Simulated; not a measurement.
## TiBrO: tuning ndim

TiBrO:

```
Br Ti O
1.0
     3.48700    0.00000    0.00000
     0.00000    3.78700    0.00000
     0.00000    0.00000    8.52900
Br Ti O
2 2 2
Direct
  0.00000 0.00000 0.67200
  0.50000 0.50000 0.32800
  0.50000 0.00000 0.88920
  0.00000 0.50000 0.11080
  0.00000 0.00000 0.05500
  0.50000 0.50000 0.94500
```

* Program: an electronic-structure code
* Task: tuning run
* Functional: r2SCAN
* Potentials or basis: JTH PAW
* Cutoff: 1380 eV (not typed: the program's choice for these potentials)
* k mesh: 7 × 6 × 3
* Occupations: gaussian, width 0.1 eV
* Spin: no spin polarisation

These are the settings of the first run; the series varies ndim, with any setting tied to it.

Hardware: 16 threads of Arm Neoverse N1.

```csv
ndim,energy less the last converged row (meV/atom),SCF cycles,wall time (s),peak memory (GiB)
1,0.00,43,38,3.7
2,0.00,13,14,3.7
4,0.00,9,12,3.7
8,0.00,9,11,3.8
12,0.00,9,11,3.8
20,0.00,9,11,3.8
```

Fastest here: 20 (11 s), level within noise with 4, 8, 12; slowest of those that converged: 1 (38 s). These are single runs, one after another on one machine, so differences under about a fifth mean little.
